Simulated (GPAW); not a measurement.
Runs of GPAW 26.7.0 on AlIr. Symmetry: Pm-3m, No. 221, cubic system. The conventional cell has a = 2.995 Å, b = 2.995 Å, c = 2.995 Å, α = 90.00°, β = 90.00°, γ = 90.00°. Ir (site symmetry m-3m) is surrounded by 8 Al at 2.59 Å. Around Al (site symmetry m-3m) lie 8 Ir at 2.59 Å. The cell comes from a database or a generator and needn't be the stable form of this composition.

```csv
level,gap on the mesh (eV),pressure (GPa),relaxed volume (Å³/atom)
PBEsol+D4,none,0.1,(b)
PBEsol+D3(BJ)+ATM,none,0.1,13.10
PBEsol+D3,none,0.2,(a)
PBEsol,none,0.0,13.38
PBEsol+D3(BJ),none,0.2,13.02
```

Alike in all rows: task relaxation of cell and atoms; potentials or basis PAW data sets generated in the run's folder for this functional, pw; no spin polarisation; cell relaxed; k mesh 9 × 9 × 9; cutoff (eV) 600; smearing fermi-dirac 0.05 eV.

**Question.** Estimate the missing entries.

**Answer.** (a) 13.05; (b) 13.15.

Caveats: the real-space grid changes only in steps as the cell moves; pairwise dispersion overbinds metals, which lowers pressure and volume (some runs).

A k mesh can miss the band edges, and the runs leave out spin-orbit coupling on Ir.

A gap of «none» marks a metal or a gap under the smearing width.

Run times: 5 timed runs behind this (inputs of 2 atoms) took 28 to 33 s of wall time each (median 29 s), on one thread of Arm Neoverse V2. Of these: PBEsol cell relaxation, 28 s; PBEsol+D3(BJ) cell relaxation, 29 s; PBEsol+D3 cell relaxation, 29 s; PBEsol+D4 cell relaxation, 33 s. The times give a sense of scale, and aren't a controlled comparison. The hosts were shared, so the times are rough.
